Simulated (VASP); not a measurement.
## TlBr: relaxation of cell and atoms with PBEsol

TlBr:

```
Tl Br
1.0
     0.00000    3.34204    3.34204
     3.34204    0.00000    3.34204
     3.34204    3.34204    0.00000
Tl Br
1 1
Direct
  0.00000 0.00000 0.00000
  0.50000 0.50000 0.50000
```

The cell comes from a database or a generator and needn't be the stable form of this composition.

- Program: VASP 6.6.1
- Task: relaxation of cell and atoms
- Functional: PBEsol
- Potentials or basis: VASP PAW PBE potentials, release 64 (Tl_d, Br)
- Cutoff: 600 eV
- k mesh: 8 × 8 × 8
- Occupations: gaussian, width 0.02 eV
- Spin: no spin polarisation
- Dipole correction: no
- Further INCAR settings: ALGO = Fast; EDIFF = 1e-06; IBRION = 2; EDIFFG = -0.005; NSW = 100; ISIF = 3

```json
{
  "Relaxed volume": "35.30 Å³/atom",
  "Relaxed cell": "a = 4.639 Å, b = 4.639 Å, c = 4.639 Å, α = 60.00°, β = 60.00°, γ = 60.00°",
  "Space group after relaxing (to 0.05 Å)": "Fm-3m (No. 225)",
  "Energy gained by relaxing": "6.9 meV/atom",
  "Ionic steps": "4",
  "Pressure after relaxing": "0.0 GPa",
  "Band gap on the k mesh": "1.84 eV, direct"
}
```

Step by step:
```csv
step,energy change (eV),largest force (eV/Å),pressure (GPa),volume (Å³)
1,0.0000,0.0000,-1.03,74.66
2,-0.0118,0.0000,-0.41,72.10
3,-0.0138,0.0000,-0.06,70.81
4,-0.0139,0.0000,0.00,70.59
```

Final structure:
```xyz
2
Lattice="0.0000 3.2803 3.2803 3.2803 0.0000 3.2803 3.2803 3.2803 0.0000" Properties=species:S:1:pos:R:3 pbc="T T T"
Tl    0.0000    0.0000    0.0000
Br    3.2803    3.2803    3.2803
```

Levels at points of the mesh, in eV from the valence-band top:
```csv
k point,band 6,band 7,band 8,band 9,band 10,band 11,band 12,band 13,band 14
"(0.00, 0.00, 0.00)",-10.07,-4.37,-1.89,-1.89,-1.89,6.20,6.20,6.20,7.90
"(0.50, 0.00, 0.00)",-10.04,-5.51,-1.70,-1.70,0.00,1.84,3.94,3.94,8.76
"(0.50, 0.50, 0.00)",-9.94,-4.06,-3.40,-2.48,-2.48,5.19,5.51,5.96,5.96
```

It took 76 s on 1 thread of Intel(R) Xeon(R) Platinum 8488C (Sapphire Rapids) (shared host), peak memory 0.27 GiB.

Caveat: the PAW data sets were made with another functional, which shifts forces and pressure a little; spin-orbit coupling is left out, which as a rule narrows the gap of such compounds by several tenths of an eV. A k mesh can miss the band edges.
